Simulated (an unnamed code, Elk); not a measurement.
**Where the states of Ge lie**

Space group Imma (No. 74). a = 4.992 Å, b = 5.302 Å, c = 2.874 Å, α = 90.00°, β = 90.00°, γ = 90.00°
| atom | site | symmetry | x | y | z |
| --- | --- | --- | --- | --- | --- |
| Ge | 4e | mm2 | 0.0000 | 0.2500 | 0.9359 |

The runs use the primitive cell with vectors (-2.496, 2.651, 1.437), (2.496, -2.651, 1.437), (2.496, 2.651, -1.437) Å, to which the k mesh refers.

Structure from Materials Project entry mp-1061054 (possibly hypothetical), not relaxed further.

Method: Elk 11.2.3 with local patches, DFT, PBE, all-electron APW+lo, Dirac cores, scalar-relativistic bands.

Sampling and basis: a Γ-centred 11×11×11 k mesh, Fermi–Dirac smearing of 0.0544 eV, R·Kmax = 8 on the mean sphere radius, lmax = 10, no spin polarisation; the unnamed code's LAPW agrees with Elk's plain run of this crystal in finding no gap (where the two part, Elk's levels and gaps are left out).

(1) Which of the resolved shells contributes most within 0.3 eV of the Fermi level?

(2) Tabulate the density of states.

Results:

(1) Ge p, with 43 % of all states there; Ge s follows with 10 %.

(2) States per eV and cell, averaged over 0.6 eV, from -12.5 to 6.4 eV, with energies (bin centres) from the Fermi level; empty bins are left out. The partial columns, the largest 3 alone, are parts inside the muffin-tin spheres by angular momentum, or the part between the spheres (interstitial), summed over atoms of an element.
```csv
E (eV),total,interstitial,Ge p,Ge s
-12.3,0.24,0.10,0.01,0.13
-11.7,0.32,0.13,0.01,0.17
-11.1,0.39,0.16,0.02,0.20
-10.5,0.46,0.19,0.03,0.24
-10.0,0.50,0.20,0.04,0.26
-9.4,0.60,0.23,0.05,0.32
-8.8,0.75,0.28,0.06,0.41
-8.2,0.87,0.30,0.06,0.49
-7.6,0.56,0.19,0.05,0.31
-7.1,0.50,0.17,0.05,0.27
-6.5,0.54,0.18,0.06,0.29
-5.9,0.42,0.14,0.06,0.21
-5.3,0.38,0.14,0.08,0.15
-4.8,0.44,0.19,0.13,0.12
-4.2,0.76,0.36,0.27,0.12
-3.6,0.76,0.37,0.29,0.09
-3.0,0.77,0.37,0.31,0.07
-2.4,0.93,0.44,0.40,0.06
-1.9,1.11,0.52,0.50,0.06
-1.3,1.01,0.45,0.46,0.06
-0.7,0.85,0.37,0.38,0.07
-0.1,0.83,0.35,0.36,0.08
0.5,0.80,0.34,0.33,0.09
1.0,0.83,0.34,0.34,0.10
1.6,0.80,0.33,0.33,0.09
2.2,0.88,0.37,0.36,0.10
2.8,0.95,0.40,0.40,0.09
3.3,1.02,0.43,0.43,0.08
3.9,1.05,0.47,0.43,0.07
4.5,1.13,0.51,0.45,0.06
5.1,1.36,0.60,0.57,0.06
5.7,1.21,0.51,0.55,0.05
6.2,1.09,0.45,0.51,0.04
```

Wall-clock with 2 atoms in the input: unnamed code, 3.3 min on one thread of Intel Xeon Platinum 8259CL (Skylake/Cascade Lake). Time covers all that its run computed. The hosts were shared with other jobs. The unnamed code was a development build.
